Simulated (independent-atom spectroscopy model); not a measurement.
Microprobe k-ratios of BaGd₂CoO₅

Material: BaGd₂CoO₅, density 7.643 g/cm³ (from a cell in the Crystallography Open Database). k-ratios are calculated against notional pure-element standards by Monte Carlo with 8000 tracks; absorption is included, secondary fluorescence is not, and H to Be give no line. Absorption of lines under 1 keV comes from tables that are poor there, so their k-ratios are uncertain by tens of per cent; lines near an edge of the matrix are ill-defined too.

Beam 15 keV at normal incidence, take-off angle 40°.

| line | mass share (%) | k-ratio | k / mass fraction | escaping fraction | mean depth (nm) |
| --- | --- | --- | --- | --- | --- |
| Ba Lα | 23.2 | 0.210 | 0.90 | 0.92 | 200 |
| Gd Lα | 53.2 | 0.470 | 0.88 | 0.94 | 170 |
| Co Kα | 10.0 | 0.108 | 1.08 | 0.96 | 170 |
| O Kα | 13.5 | 0.0912 | 0.67 | 0.34 | 250 |

Run: 0.74 s of CPU time on 1 thread of Intel(R) Xeon(R) Processor @ 2.60GHz (shared host), peak memory 0.87 GiB. The time includes the standards where they had not yet been cached.
